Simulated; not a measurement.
# ZnNi: properties at the relaxed cell

One table from this session's results is given with a row withheld; the runs are named, their logs left out.

Computed with an electronic-structure code (DFT PBEsol, scalar-relativistic, plane waves, PAW, unless a step's input says otherwise).

2 further runs of the same task are left out: 2 set aside as unsound or not needed.

## The starting structure

Symmetry: P4/mmm, No. 123, tetragonal system. The conventional cell has a = 2.669 Å, b = 2.669 Å, c = 3.221 Å, α = 90.00°, β = 90.00°, γ = 90.00°. Zn (site symmetry 4/mmm) is surrounded by 8 Ni at 2.48 Å and 4 Zn at 2.67 Å. Ni (site symmetry 4/mmm) is surrounded by 8 Zn at 2.48 Å and 4 Ni at 2.67 Å.

Structure file:

```
Zn Ni
1.0
     2.66851    0.00000    0.00000
     0.00000    2.66851    0.00000
     0.00000    0.00000    3.22078
Zn Ni
1 1
Direct
  0.50000 0.50000 0.50000
  0.00000 0.00000 0.00000
```

It is the result of an earlier relaxation at this level (volume 11.47 Å³/atom; gap on the mesh: none (metal)).

Set-up of the first run:

Input file input.yaml:

```yaml
crystal:
  lattice:
    - [2.6685126282, 0.0, 0.0]
    - [0.0, 2.6685126282, 0.0]
    - [0.0, 0.0, 3.2207760677]
  atoms:
    - { symbol: Zn, position: [0.5, 0.5, 0.5] }
    - { symbol: Ni, position: [0.0, 0.0, 0.0] }
basis:
  ecutwfc: 420
kpoints:
  mp_grid: { grid: [16, 16, 14] }
  band_path:
    path:
      - [[0.0, 0.0, 0.0], [0.0, 0.5, 0.0], [0.5, 0.5, 0.0], [0.0, 0.0, 0.0], [0.0, 0.0, 0.5], [0.0, 0.5, 0.5], [0.5, 0.5, 0.5], [0.0, 0.0, 0.5]]
      - [[0.0, 0.5, 0.0], [0.0, 0.5, 0.5]]
      - [[0.5, 0.5, 0.0], [0.5, 0.5, 0.5]]
    npoints: 14
hamiltonian:
  xc: pbesol
scf:
  occupations: { method: gaussian, width: 0.1 }
  n_extra_bands: 6
output:
  forces: true
  stress: true
  eigenvalues: true
  populations: true
  dos: { projected: true, de: 0.02, nscf_kmesh: { grid: [24, 24, 21] } }
  bader: true
```

The run is started by

```console
$ dft run input.yaml --threads 1 --pin off --max-ram 2560MiB --backend cpu --events-out ev --progress --plain --runs-dir out
```

Among the steps run: Static run: bands, density of states and charges; The cell scaled to 0.97 of its volume; Point at V/V0 = 1.03; The cell scaled to 0.94 of its volume; Point at V/V0 = 1.06.

One table of the session follows, with a row left open; its other results are not shown here.

It belongs to the step «Fit of the equation of state». 

```
volume (Å³/atom)  energy above the lowest point (meV/atom)  pressure (GPa)
          10.779                                      24.9           12.37
          11.123                                       5.8            5.63
          11.468                                       0.0           -0.03
          11.812                                         ?               ?
          12.156                                      20.0           -8.75
```

Q: Estimate the row for volume (Å³/atom) = 11.812 from the others.

Worked estimate for «energy above the lowest point (meV/atom)». A straight line through the neighbours (11.468, 0.0) and (12.156, 20.0) gives 0.0 + (20.0 − 0.0) × (11.812 − 11.468) / (12.156 − 11.468) = 10.0; a parabola fitted to 3 rows on both sides gives 4.7.

As computed: energy above the lowest point (meV/atom): 5.3; pressure (GPa): -4.77. In «energy above the lowest point (meV/atom)» the line misses by +4.7 and the parabola by -0.6.

Limits of these values: The projections leave out shells that the potentials don't hold, such as empty d states. Spin polarisation is off in the runs that give these values; a magnetic solution could lie lower.

Wall time of the runs with 2 atoms in the input, where recorded: PBEsol fixed-volume relaxation (4 runs), 24 to 26 s each on one thread of Arm Neoverse V1; PBEsol cell relaxation, 35 s on one thread of Arm Neoverse V2; PBEsol single point, 47 s on one thread of Arm Neoverse V1. Each time covers all that its run computed. The hosts were shared, so the times are rough. The program was a development build.
